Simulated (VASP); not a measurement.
## CdTe: single point with PBEsol

CdTe:

```
Cd Te
1.0
     2.18144   -3.93390    0.00000
     2.50433    4.12274    0.00000
     0.00000    0.00000    8.04044
Cd Te
2 2
Direct
  0.86330 0.15815 0.98229
  0.13670 0.84185 0.48229
  0.19194 0.80927 0.89271
  0.80806 0.19073 0.39271
```

The cell comes from a database or a generator and needn't be the stable form of this composition.

The cell isn't the ideal one: strained and moved within a subgroup.

| Quantity | Value |
| --- | --- |
| Program | VASP 6.6.1 |
| Task | single point |
| Functional | PBEsol |
| Potentials or basis | VASP PAW PBE potentials, release 64 (Cd, Te) |
| Cutoff | 520 eV |
| k mesh | 8 × 8 × 4 |
| Occupations | gaussian, width 0.02 eV |
| Spin | no spin polarisation |

| Quantity | Value |
| --- | --- |
| Pressure | -1.7 GPa |
| Largest force | 0.644 eV/Å |
| Band gap on the k mesh | 0.57 eV, direct |

Forces on the atoms (eV/Å):
```
Cd   0.225 -0.142  0.480
Cd  -0.225  0.142  0.480
Te  -0.277  0.328 -0.480
Te   0.277 -0.328 -0.480
```

Stress tensor (GPa, compression positive):
```
-0.10 -1.87  0.00
-1.87 -1.38  0.00
 0.00  0.00 -3.63
```

Levels at points of the mesh, in eV from the valence-band top:
```csv
k point,band 15,band 16,band 17,band 18,band 19,band 20,band 21,band 22
"(0.00, 0.00, 0.00)",-0.32,-0.32,-0.20,0.00,0.57,1.21,4.36,4.54
"(0.50, 0.00, 0.00)",-1.84,-1.78,-1.28,-0.93,1.96,2.14,4.20,4.42
"(0.00, 0.50, 0.00)",-1.95,-1.29,-0.94,-0.78,2.64,2.81,4.10,4.42
"(0.50, 0.50, 0.00)",-2.01,-1.66,-1.07,-0.57,1.99,2.29,3.34,5.13
"(0.00, 0.00, 0.50)",-0.55,-0.55,-0.16,-0.16,1.43,1.43,4.66,4.66
"(0.50, 0.00, 0.50)",-1.60,-1.60,-0.92,-0.92,1.88,1.88,3.42,3.42
"(0.00, 0.50, 0.50)",-1.13,-1.13,-0.96,-0.96,2.29,2.29,3.65,3.65
"(0.50, 0.50, 0.50)",-1.38,-1.38,-1.11,-1.11,2.31,2.31,3.39,3.39
```

Run time: 4.1 min on 1 thread of AMD EPYC 9R45 96-Core Processor (Zen 5), on a shared host, peak memory 0.48 GiB.

Caveat: the PAW data sets were made with another functional, which shifts forces and pressure a little; spin-orbit coupling is left out, which moves the levels of the heavy elements.
